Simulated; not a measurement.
Theory: DFT PBE, scalar-relativistic, plane waves, PAW.

Cutoff 420 eV; k points 10×16×10 on the computed 4-atom cell (Γ-centred); Gaussian smearing, width 0.10 eV; no spin polarisation.

Structure with the computed forces (eV/Å) in the last three columns:

```xyz
4
Lattice="4.5163 -0.1766 0.0000 -0.1094 2.6511 0.0000 0.0000 0.0000 4.6980" Properties=species:S:1:pos:R:3:forces:R:3 pbc="T T T" pressure_GPa=18.56
Mo    3.3872   -0.1325    0.7391    0.0000    0.0000    1.5320
Mo    1.1291   -0.0442    3.9588    0.0000    0.0000   -1.5320
Rh    3.3325    1.1931    3.2166    0.0000    0.0000   -1.5420
Rh    1.0744    1.2814    1.4814    0.0000    0.0000    1.5420
```

Stress tensor (GPa, compression positive):

```
 4.27 11.20  0.00
11.20 27.53  0.00
 0.00  0.00 23.89
```

Timing: the PBE single point behind this (4 atoms in its input) took 45 s (wall time) on one thread (processor not recorded). The program was a development build.
